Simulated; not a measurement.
## BeTe, space group P6_3mc: the levels without and with spin-orbit coupling, step by step

With the program through its Python package.

Input file `bete.cif`:
```cif
data_BeTe
_cell_length_a 3.996638
_cell_length_b 3.996638
_cell_length_c 6.586771
_cell_angle_alpha 90.00000
_cell_angle_beta 90.00000
_cell_angle_gamma 120.00000
_symmetry_space_group_name_H-M 'P 1'
_symmetry_Int_Tables_number 1
loop_
_symmetry_equiv_pos_as_xyz
'x, y, z'
loop_
_atom_site_label
_atom_site_type_symbol
_atom_site_fract_x
_atom_site_fract_y
_atom_site_fract_z
Be1 Be    0.666667    0.333333    0.500433
Be2 Be    0.333333    0.666667    0.000433
Te3 Te    0.666667    0.333333    0.874568
Te4 Te    0.333333    0.666667    0.374568
```

Interactive session:
```pycon
>>> import warnings
>>> import dft as az
>>> from ase.io import read
>>> params = {
...     "xc": "lda",
...     "mesh": (6, 6, 4),
...     "smearing": "fixed",
... }
>>> warnings.simplefilter("ignore", az.DeckWarning)
>>> atoms = read("bete.cif")
>>> bete = az.Crystal.from_ase(atoms)
>>> [site.symbol for site in bete.resolved().sites]
['Be', 'Be', 'Te', 'Te']
>>> calculation = (
...     bete.calculation()
...     .functional(params["xc"])
...     .basis(35 * az.Ry)
...     .kpoints(*params["mesh"])
...     .occupations(params["smearing"])
...     .band_table()
... )
>>> for label, variant in (("scalar-relativistic", calculation), ("spin-orbit", calculation.spin(soc=True))):
...     r = variant.run(threads=1).report
...     zero = r["band_edges_ev"][0] if r.get("band_edges_ev") else r["fermi_energy_ev"]
...     near = [round(e - zero, 3) for e in r["eigenvalues_ev"][0] if abs(e - zero) < 3]
...     print(label)
...     print("  band edges (eV):", [round(e, 3) for e in r.get("band_edges_ev") or []] or "none reported")
...     print("  levels at k =", r["kpoints_frac"][0], "within 3 eV of the zero:", near)
...
scalar-relativistic
  band edges (eV): [6.972, 9.171]
  levels at k = [0.0, 0.0, 0.0] within 3 eV of the zero: [-1.197, -1.197, -0.161, -0.0, 0.0, 2.689]
spin-orbit
  band edges (eV): [7.285, 9.171]
  levels at k = [0.0, 0.0, 0.0] within 3 eV of the zero: [-1.778, -1.778, -1.268, -1.268, -1.049, -1.049, -0.114, -0.114, -0.0, 0.0, 2.38, 2.38]
```

The computed bands are complete only to about 3.1 eV above the Fermi level. The structure comes from a database of computed cells and needn't be a stable or known phase. Gaps and levels are Kohn-Sham values on a finite set of k-points. With spin-orbit coupling each level holds one electron and, with inversion or at time-reversal points, comes in pairs; a window in energy can cut a split set. Finished in 23 s on 1 thread of Intel(R) Xeon(R) Platinum 8488C (Sapphire Rapids), with other jobs on the host, peak memory 0.73 GiB.
